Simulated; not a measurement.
# Cs2LiYCl6 (Fm-3m): the equilibrium volume

At what volume is Cs2LiYCl6 (Fm-3m) free of pressure?

Method: DFT PBE, scalar-relativistic, plane waves, PAW.

3 further runs of the same task are left out: 3 set aside as unsound or not needed.

**1. The structure to begin with**

The structure is cubic, space group Fm-3m (No. 225). Conventional cell: a = 10.628 Å, b = 10.628 Å, c = 10.628 Å, α = 90.00°, β = 90.00°, γ = 90.00°. Cs (site symmetry -43m) has 12 Cl at 3.76 Å as nearest neighbours. Li (site symmetry m-3m) is surrounded by 6 Cl at 2.66 Å. Around Y (site symmetry m-3m) lie 6 Cl at 2.65 Å. Cl (site symmetry 4mm) is surrounded by 1 Y at 2.65 Å and 1 Li at 2.66 Å and 4 Cs at 3.76 Å.

Structure file:

```cif
data_structure
_symmetry_space_group_name_H-M 'P 1'
_symmetry_Int_Tables_number 1
_cell_length_a 7.5149
_cell_length_b 7.5149
_cell_length_c 7.5149
_cell_angle_alpha 60.000
_cell_angle_beta 60.000
_cell_angle_gamma 60.000
_cell_volume 300.09
loop_
_atom_site_label
_atom_site_type_symbol
_atom_site_fract_x
_atom_site_fract_y
_atom_site_fract_z
_atom_site_occupancy
Cs1 Cs 0.75000 0.75000 0.75000 1
Cs2 Cs 0.25000 0.25000 0.25000 1
Li1 Li 0.50000 0.50000 0.50000 1
Y1 Y 0.00000 0.00000 0.00000 1
Cl1 Cl 0.75032 0.24968 0.24968 1
Cl2 Cl 0.24968 0.24968 0.75032 1
Cl3 Cl 0.24968 0.75032 0.75032 1
Cl4 Cl 0.24968 0.75032 0.24968 1
Cl5 Cl 0.75032 0.24968 0.75032 1
Cl6 Cl 0.75032 0.75032 0.24968 1
```

**2. At the starting volume (PBE, 4×4×4 mesh)**

input.yaml

```yaml
crystal:
  lattice:
    - [0.0, 5.31383, 5.31383]
    - [5.31383, 0.0, 5.31383]
    - [5.31383, 5.31383, 0.0]
  atoms:
    - { symbol: Cs, position: [0.75, 0.75, 0.75] }
    - { symbol: Cs, position: [0.25, 0.25, 0.25] }
    - { symbol: Li, position: [0.5, 0.5, 0.5] }
    - { symbol: "Y", position: [0.0, 0.0, 0.0] }
    - { symbol: Cl, position: [0.750319, 0.249681, 0.249681] }
    - { symbol: Cl, position: [0.249681, 0.249681, 0.750319] }
    - { symbol: Cl, position: [0.249681, 0.750319, 0.750319] }
    - { symbol: Cl, position: [0.249681, 0.750319, 0.249681] }
    - { symbol: Cl, position: [0.750319, 0.249681, 0.750319] }
    - { symbol: Cl, position: [0.750319, 0.750319, 0.249681] }
basis:
  ecutwfc: 420
kpoints:
  mp_grid: { grid: [4, 4, 4] }
hamiltonian:
  xc: pbe
scf:
  occupations: { method: gaussian, width: 0.1 }
output:
  forces: true
  stress: true
  eigenvalues: true
```

On the command line:

```bash
dft run input.yaml --threads 8 --pin off --max-ram 14336MiB --backend cpu --events-out ev --progress --plain --runs-dir out
```

After this run come: Relaxing cell and atoms.

**Question.** What will these runs give? Wanted: volume; pressure; conventional cell; gap on the mesh.

**Answer**, as computed:

| quantity | value |
| --- | --- |
| volume | 29.958 Å³/atom |
| pressure | -0.01 GPa |
| conventional cell | a = 10.622 Å, b = 10.622 Å, c = 10.622 Å, α = 90.00°, β = 90.00°, γ = 90.00° |
| gap on the mesh | 4.94 eV |

What this shows: The volume stayed near 29.96 Å³/atom, where the pressure is zero within 0.01 GPa.

These are semilocal Kohn-Sham gaps, which aren't the measured quantity. Such gaps usually fall short of the measured ones.

Wall time of the runs with 10 atoms in the input: PBE single point, 2.2 s; PBE cell relaxation, 8.6 s. They ran on 8 threads of Intel Xeon Platinum 8488C (Sapphire Rapids). The times give a sense of scale, and aren't a controlled comparison. The hosts were shared with other jobs. The program was a development build.
